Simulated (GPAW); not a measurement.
# SnSe2 (P-3m1) in GPAW: a series of runs, part 2 of 2

GPAW 26.7.0. The steps go on from the part before.

### 4 Phonons, PBEsol+D3

run.py

```python
import json
import numpy as np
from ase import Atoms
from ase.calculators.mixing import SumCalculator
from ase.constraints import FixSymmetry
from ase.filters import FrechetCellFilter
from ase.io import read, write
from ase.optimize import BFGS
from dftd3.ase import DFTD3
from phonopy import Phonopy
from phonopy.structure.atoms import PhonopyAtoms
from gpaw import GPAW, PW, setup_paths

setup_paths.insert(0, '.')

atoms = read('SnSe2.cif')

calc = GPAW(mode=PW(600),
            xc='PBEsol',
            kpts={'size': (8, 8, 5), 'gamma': True},
            occupations={'name': 'fermi-dirac', 'width': 0.05},
            nbands=24,
            convergence={'density': 1e-06, 'eigenstates': 1e-09},
            maxiter=150,
            txt='gpaw.txt')
atoms.calc = SumCalculator([calc, DFTD3(method='pbesol', damping='d3zero')])
atoms.set_constraint(FixSymmetry(atoms))
BFGS(FrechetCellFilter(atoms), trajectory='relax.traj', logfile='-').run(fmax=0.005, steps=40)
atoms.set_constraint()
energy = atoms.get_potential_energy()
forces = atoms.get_forces()
stress = atoms.get_stress()
calc.write('gs.gpw')
write('result.traj', atoms)
print('Cell:', atoms.cell.cellpar().round(4))
print(atoms.get_scaled_positions().round(5))

def force_constants(scale):
    unit = PhonopyAtoms(symbols=atoms.get_chemical_symbols(), cell=atoms.cell[:] * scale**(1 / 3),
                        scaled_positions=atoms.get_scaled_positions())
    ph = Phonopy(unit, supercell_matrix=np.diag([1, 1, 1]), primitive_matrix=np.eye(3), symprec=1e-4)
    ph.generate_displacements(distance=0.01)
    forces = []
    for i, sc in enumerate(ph.supercells_with_displacements):
        a = Atoms(sc.symbols, cell=sc.cell, scaled_positions=sc.scaled_positions, pbc=True)
        c = GPAW(mode=PW(510),
                 xc='PBEsol',
                 kpts={'size': (8, 8, 5), 'gamma': True},
                 occupations={'name': 'fermi-dirac', 'width': 0.05},
                 nbands=24,
                 convergence={'density': 1e-06, 'eigenstates': 1e-09},
                 maxiter=150,
                 txt=f'disp-{scale:.3f}-{i:02d}.txt')
        a.calc = SumCalculator([c, DFTD3(method='pbesol', damping='d3zero')])
        f = a.get_forces()
        forces.append(f - f.mean(axis=0))
        print(f'displacement {i}: drift', f.mean(axis=0).round(5), flush=True)
    ph.forces = forces
    ph.produce_force_constants()
    ph.symmetrize_force_constants()
    return ph

qpoints = [[0.0, 0.0, 0.0]]
results = {}
for scale in [1.0]:
    ph = force_constants(scale)
    ph.run_qpoints(qpoints)
    nu = ph.qpoints.frequencies * 33.35641  # THz to cm^-1
    results[f'{scale:.3f}'] = nu.tolist()
    for qp, f in zip(qpoints, nu):
        print(scale, np.round(qp, 4), f.round(2))
json.dump(results, open('phonons.json', 'w'))
```

SnSe2.cif

```cif
data_SnSe2
_cell_length_a 3.81100000
_cell_length_b 3.81100000
_cell_length_c 6.13600000
_cell_angle_alpha 90.00000000
_cell_angle_beta 90.00000000
_cell_angle_gamma 120.00000000
_space_group_name_H-M_alt 'P-3m1'
_space_group_name_Hall '-P 3 2"'
_space_group_IT_number 164
loop_
_space_group_symop_operation_xyz
'x,y,z'
'-x,-y,-z'
'-y,x-y,z'
'y,-x+y,-z'
'-x+y,-x,z'
'x-y,x,-z'
'y,x,-z'
'-y,-x,z'
'x-y,-y,-z'
'-x+y,y,z'
'-x,-x+y,-z'
'x,x-y,z'
loop_
_atom_site_label
_atom_site_type_symbol
_atom_site_symmetry_multiplicity
_atom_site_Wyckoff_symbol
_atom_site_fract_x
_atom_site_fract_y
_atom_site_fract_z
_atom_site_occupancy
Sn1 Sn 1 a 0.0000000000 0.0000000000 0.0000000000 1
Se1 Se 2 d 0.6666666667 0.3333333333 0.7510000000 1
```

Potentials or basis: PAW data sets generated in the run's folder for this functional, pw.

Command:

```sh
$ gpaw-setup -f PBEsol Se Sn
$ OMP_NUM_THREADS=1 python run.py
```

gpaw.txt:

```text
__  _  _
 | _ |_)|_||  |
 |__||  | ||/\| - 26.7.0

Input parameters:
  mode=PW(ecut=600.0),
  convergence={'density': 1e-06, 'eigenstates': 1e-09},
  kpts=MonkhorstPack(size=(8, 8, 5), gamma=True),
  maxiter=150,
  nbands=24,
  occupations=Occupations(name='fermi-dirac', width=0.05),
  xc=XC(name='PBEsol')

Diagonalizing LCAO Hamiltonian
Converting LCAO to pw mode

             Se

         Se

       Sn

Atoms  # Å, Bohr magnetons
|   | symbol |        x |        y |        z |    initial magnetic moments |
|---|--------|----------|----------|----------|-----------------------------|
| 0 |     Sn | 0.000000 | 0.000000 | 0.000000 | ( 0.0000,  0.0000,  0.0000) |
| 1 |     Se | 1.905500 | 1.100141 | 4.608136 | ( 0.0000,  0.0000,  0.0000) |
| 2 |     Se | 0.000000 | 2.200282 | 1.527864 | ( 0.0000,  0.0000,  0.0000) |

Unit cell  # Å
| periodic |         x |        y |        z |  lengths |     angles |
|----------|-----------|----------|----------|----------|------------|
|      yes |  3.811000 | 0.000000 | 0.000000 | 3.811000 |  90.000000 |
|      yes | -1.905500 | 3.300423 | 0.000000 | 3.811000 |  90.000000 |
|      yes |  0.000000 | 0.000000 | 6.136000 | 6.136000 | 120.000000 |

Number of symmetries: 12
Symmetry operations  # r_c * U_cc + t_c -> r_c
|    | kind |            matrix            |
|----|------|------------------------------|
|  0 |  σ   |  1, 1, 0,  0,-1, 0,  0, 0, 1 |
|  1 |  S6  |  1, 1, 0, -1, 0, 0,  0, 0,-1 |
|  2 |  E   |  1, 0, 0,  0, 1, 0,  0, 0, 1 |
|  3 |  C2  |  1, 0, 0, -1,-1, 0,  0, 0,-1 |
|  4 |  C2  |  0, 1, 0,  1, 0, 0,  0, 0,-1 |
|  5 |  C3  |  0, 1, 0, -1,-1, 0,  0, 0, 1 |
|  6 |  S6  |  0,-1, 0,  1, 1, 0,  0, 0,-1 |
|  7 |  σ   |  0,-1, 0, -1, 0, 0,  0, 0, 1 |
|  8 |  σ   | -1, 0, 0,  1, 1, 0,  0, 0, 1 |
|  9 |  i   | -1, 0, 0,  0,-1, 0,  0, 0,-1 |
| 10 |  C3  | -1,-1, 0,  1, 0, 0,  0, 0, 1 |
| 11 |  C2  | -1,-1, 0,  0, 1, 0,  0, 0,-1 |
[... 196 lines left out ...]
Stress tensor  # eV/Ang^3
|         x |         y |         z |
|-----------|-----------|-----------|
| -0.010521 |  0.000000 |  0.000000 |
|  0.000000 | -0.010521 |  0.000000 |
|  0.000000 |  0.000000 | -0.022288 |

Forces  # eV/Ang
|       x |        y |        z |
|---------|----------|----------|
| 0.00000 |  0.00000 |  0.00000 |  # Sn   0
| 0.00000 | -0.00000 | -0.57592 |  # Se   1
| 0.00000 | -0.00000 |  0.57592 |  # Se   2

Interpolating wave functions to new cell

             Se

         Se

       Sn

Atoms  # Å, Bohr magnetons
|   | symbol |        x |        y |        z |    initial magnetic moments |
|---|--------|----------|----------|----------|-----------------------------|
| 0 |     Sn | 0.000000 | 0.000000 | 0.000000 | ( 0.0000,  0.0000,  0.0000) |
| 1 |     Se | 1.906488 | 1.100711 | 4.608655 | ( 0.0000,  0.0000,  0.0000) |
| 2 |     Se | 0.000000 | 2.201422 | 1.539284 | ( 0.0000,  0.0000,  0.0000) |

Unit cell  # Å
| periodic |         x |         y |        z |  lengths |     angles |
|----------|-----------|-----------|----------|----------|------------|
|      yes |  3.812975 |  0.000000 | 0.000000 | 3.812975 |  90.000000 |
|      yes | -1.906488 |  3.302134 | 0.000000 | 3.812975 |  90.000000 |
|      yes | -0.000000 | -0.000000 | 6.147939 | 6.147939 | 120.000000 |

Number of symmetries: 12
Symmetry operations  # r_c * U_cc + t_c -> r_c
|    | kind |            matrix            |
|----|------|------------------------------|
|  0 |  σ   |  1, 1, 0,  0,-1, 0,  0, 0, 1 |
|  1 |  S6  |  1, 1, 0, -1, 0, 0,  0, 0,-1 |
|  2 |  E   |  1, 0, 0,  0, 1, 0,  0, 0, 1 |
|  3 |  C2  |  1, 0, 0, -1,-1, 0,  0, 0,-1 |
|  4 |  C2  |  0, 1, 0,  1, 0, 0,  0, 0,-1 |
|  5 |  C3  |  0, 1, 0, -1,-1, 0,  0, 0, 1 |
|  6 |  S6  |  0,-1, 0,  1, 1, 0,  0, 0,-1 |
|  7 |  σ   |  0,-1, 0, -1, 0, 0,  0, 0, 1 |
|  8 |  σ   | -1, 0, 0,  1, 1, 0,  0, 0, 1 |
|  9 |  i   | -1, 0, 0,  0,-1, 0,  0, 0,-1 |
| 10 |  C3  | -1,-1, 0,  1, 0, 0,  0, 0, 1 |
| 11 |  C2  | -1,-1, 0,  0, 1, 0,  0, 0,-1 |
[... 195 lines left out ...]
Stress tensor  # eV/Ang^3
|         x |         y |         z |
|-----------|-----------|-----------|
| -0.007755 |  0.000000 |  0.000000 |
|  0.000000 | -0.007755 |  0.000000 |
|  0.000000 |  0.000000 | -0.017417 |

Forces  # eV/Ang
|        x |       y |        z |
|----------|---------|----------|
| -0.00000 | 0.00000 |  0.00000 |  # Sn   0
|  0.00000 | 0.00000 | -0.45223 |  # Se   1
| -0.00000 | 0.00000 |  0.45223 |  # Se   2

Interpolating wave functions to new cell

             Se

         Se

       Sn

Atoms  # Å, Bohr magnetons
|   | symbol |        x |        y |        z |    initial magnetic moments |
|---|--------|----------|----------|----------|-----------------------------|
| 0 |     Sn | 0.000000 | 0.000000 | 0.000000 | ( 0.0000,  0.0000,  0.0000) |
| 1 |     Se | 1.908041 | 1.101608 | 4.606897 | ( 0.0000,  0.0000,  0.0000) |
| 2 |     Se | 0.000000 | 2.203216 | 1.576789 | ( 0.0000,  0.0000,  0.0000) |

Unit cell  # Å
| periodic |         x |         y |         z |  lengths |     angles |
|----------|-----------|-----------|-----------|----------|------------|
|      yes |  3.816082 | -0.000000 | -0.000000 | 3.816082 |  90.000000 |
|      yes | -1.908041 |  3.304824 |  0.000000 | 3.816082 |  90.000000 |
|      yes | -0.000000 |  0.000000 |  6.183687 | 6.183687 | 120.000000 |

Number of symmetries: 12
Symmetry operations  # r_c * U_cc + t_c -> r_c
|    | kind |            matrix            |
|----|------|------------------------------|
|  0 |  σ   |  1, 1, 0,  0,-1, 0,  0, 0, 1 |
|  1 |  S6  |  1, 1, 0, -1, 0, 0,  0, 0,-1 |
|  2 |  E   |  1, 0, 0,  0, 1, 0,  0, 0, 1 |
|  3 |  C2  |  1, 0, 0, -1,-1, 0,  0, 0,-1 |
|  4 |  C2  |  0, 1, 0,  1, 0, 0,  0, 0,-1 |
|  5 |  C3  |  0, 1, 0, -1,-1, 0,  0, 0, 1 |
|  6 |  S6  |  0,-1, 0,  1, 1, 0,  0, 0,-1 |
|  7 |  σ   |  0,-1, 0, -1, 0, 0,  0, 0, 1 |
|  8 |  σ   | -1, 0, 0,  1, 1, 0,  0, 0, 1 |
|  9 |  i   | -1, 0, 0,  0,-1, 0,  0, 0,-1 |
| 10 |  C3  | -1,-1, 0,  1, 0, 0,  0, 0, 1 |
| 11 |  C2  | -1,-1, 0,  0, 1, 0,  0, 0,-1 |
[... 132 lines left out ...]
SCF iterations
|iter     | |      energy | eigst |  dens |
|---------|-|-------------|-------|-------|
|iter:   1| |  -13.778769 | -1.09 |       |
|iter:   2| |  -13.595809 | -2.86 | -1.27 |
|iter:   3| |  -13.192612 | -1.89 | -1.35 |
|iter:   4| |  -13.189524 | -3.93 | -2.24 |
|iter:   5| |  -13.189254c| -4.81 | -2.56 |
|iter:   6| |  -13.189244c| -5.65 | -2.99 |
|iter:   7| |  -13.189245c| -7.05 | -4.00 |
|iter:   8| |  -13.189245c| -7.82 | -4.49 |
|iter:   9| |  -13.189245c| -9.03c| -5.20 |
|iter:  10| |  -13.189245c| -9.37c| -5.92 |
|iter:  11| |  -13.189245c|-10.01c| -6.53c|

Converged in 11 steps
Energy contributions relative to reference atoms: (reference = -300052.566556)

Energy contributions:
  Kinetic:          21.318156
  Coulomb:         -19.733921
  Zero:             -0.092833
  External:          0.000000
  Xc:              -14.680599
  Entropy:          -0.000095
  Spinorbit:         0.000000
  ----------------------------
  Free energy:     -13.189292
  Extrapolated:    -13.189245
[... 529 lines left out ...]
Stress tensor  # eV/Ang^3
|         x |         y |         z |
|-----------|-----------|-----------|
| -0.004708 |  0.000000 |  0.000000 |
|  0.000000 | -0.004708 | -0.000000 |
|  0.000000 | -0.000000 |  0.000361 |

Forces  # eV/Ang
|        x |  
[... cut ...]

    core:    28
    charge:  0.0  # [|e|]
    compensation charges:
      type: gauss
      rc: 0.27  # [Å]
      lmax: 2
    cutoffs:
      filter: 1.77  # [Å]
      core: 2.67  # [Å]
    projectors
    | kind |    occ | energy [eV] | rcut [Å] |
    |------|--------|-------------|----------|
    |   4s |  2.000 |     -17.281 |    0.847 |
    |   4p |  4.000 |      -6.511 |    1.005 |
    |    s |        |       9.930 |    0.847 |
    |    p |        |      20.700 |    1.005 |
    |    d |        |       0.000 |    0.847 |
[... 101 lines left out ...]
Stress tensor  # eV/Ang^3
|         x |         y |         z |
|-----------|-----------|-----------|
| -0.008700 |  0.000000 |  0.000000 |
|  0.000000 | -0.008700 |  0.000000 |
|  0.000000 |  0.000000 | -0.010966 |

Forces  # eV/Ang
|        x |       y |        z |
|----------|---------|----------|
|  0.00000 | 0.00000 |  0.00000 |  # Sn   0
|  0.00000 | 0.00000 | -0.05528 |  # Se   1
| -0.00000 | 0.00000 |  0.05528 |  # Se   2

Interpolating wave functions to new cell

             Se

         Se

       Sn
[... 163 lines left out ...]
SCF iterations
|iter     | |      energy | eigst |  dens |
|---------|-|-------------|-------|-------|
|iter:   1| |  -13.187420 | -2.59 |       |
|iter:   2| |  -13.183653 | -4.46 | -2.12 |
|iter:   3| |  -13.175078c| -3.65 | -2.19 |
|iter:   4| |  -13.174998c| -5.54 | -3.01 |
|iter:   5| |  -13.174985c| -6.27 | -3.37 |
|iter:   6| |  -13.174984c| -7.18 | -3.85 |
|iter:   7| |  -13.174984c| -8.38 | -4.67 |
|iter:   8| |  -13.174984c| -9.46c| -5.41 |
|iter:   9| |  -13.174984c| -9.67c| -5.99 |
|iter:  10| |  -13.174984c|-10.32c| -6.72c|

Converged in 10 steps
Energy contributions relative to reference atoms: (reference = -300052.566556)

Energy contributions:
  Kinetic:          23.092346
  Coulomb:         -21.048795
  Zero:             -0.093413
  External:          0.000000
  Xc:              -15.124844
  Entropy:          -0.000556
  Spinorbit:         0.000000
  ----------------------------
  Free energy:     -13.175262
  Extrapolated:    -13.174984
[... 280 lines left out ...]
Stress tensor  # eV/Ang^3
|         x |         y |         z |
|-----------|-----------|-----------|
| -0.006997 |  0.000000 |  0.000000 |
|  0.000000 | -0.006997 | -0.000000 |
|  0.000000 | -0.000000 | -0.008370 |

Forces  # eV/Ang
|       x |        y |        z |
|---------|----------|----------|
| 0.00000 | -0.00000 |  0.00000 |  # Sn   0
| 0.00000 |  0.00000 |  0.00199 |  # Se   1
| 0.00000 | -0.00000 | -0.00199 |  # Se   2

# Writing to gs.gpw (mode='')
```

What came out:

```yaml
Free_energy: -13.7610 eV
Relaxed_volume: 24.58 Å³/atom
Relaxed_cell: a = 3.807 Å, b = 3.807 Å, c = 5.876 Å, α = 90.00°, β = 90.00°, γ = 120.00°
Space_group_after_relaxing_to_0.05_Å: P-3m1 (No. 164)
Pressure_after_relaxing: 0.0 GPa
Band_gap_on_the_k_mesh: 0.37 eV, indirect (least direct gap 0.75 eV)
Highest_phonon_frequency_at_Γ_LO-TO_splitting_left_out: 243 cm⁻¹
Dispersion_energy_per_atom: -0.195 eV
```

Final structure:
```
Sn Se
1.0
     3.80655    0.00000    0.00000
    -1.90328    3.29657    0.00000
     0.00000    0.00000    5.87641
Sn Se
1 2
Direct
  0.00000 0.00000 0.00000
  0.66667 0.33333 0.73083
  0.33333 0.66667 0.26917
```

Phonon frequencies in cm⁻¹ (negative: imaginary):
```
              q point                    frequencies
(0.000, 0.000, 0.000)  0 0 0 128 128 146 146 184 243
```

Caveat: the cutoff is short for stress and forces, so pressures can be off by a GPa or more; the LO-TO splitting is left out; spin-orbit coupling is left out, which moves the levels of the heavy elements; an odd mesh through Γ misses points on the zone boundary, where band edges often lie.

### 5 Summary

| task | level | potentials or basis | spin | cell | k mesh | cutoff (eV) | smearing | band path | band points | spin axis theta (degrees) | spin axis phi (degrees) | soc after scf | gap on the mesh (eV) | pressure (GPa) |
| --- | --- | --- | --- | --- | --- | --- | --- | --- | --- | --- | --- | --- | --- | --- |
| band structure | PW91 | PAW data sets generated in the run's folder for this functional, pw | SOC, no magnetisation | as given | 6 × 6 × 3 | 600 | fermi-dirac 0.05 eV | GMKGALHA,LM,KH | 100 | 0 | 0 | second variation | 0.71 | 5.3 |
| energy-loss spectrum | LDA | JTH PAW 2.0, LDA, pw | off | as given | 7 × 7 × 4 | 450 | fermi-dirac 0.001 eV | - | - | - | - | - | 0.68 | - |
| phonons | PBEsol+D3 | PAW data sets generated in the run's folder for this functional, pw | off | relaxed | 8 × 8 × 5 | 510 | fermi-dirac 0.05 eV | - | - | - | - | - | 0.37 | 0.0 |

Caveats: spin-orbit coupling is left out, which moves the levels of the heavy elements (some runs); an odd mesh through Γ misses points on the zone boundary, where band edges often lie (some runs); spin-orbit coupling was added after a scalar SCF, so levels and gaps hold it while energy, forces, pressure and moments don't (some runs); this program's spin-orbit splittings come out too wide for heavy elements (some runs); this functional lacks dispersion, which binds the layers, so the pressure and a relaxed spacing across them are unreliable (some runs); the highest transitions drop out of the frequency grid (some runs); the program truncates these outside data sets (some runs).

Total energies depend on the potentials used, so only differences within one code and one set of settings carry meaning.
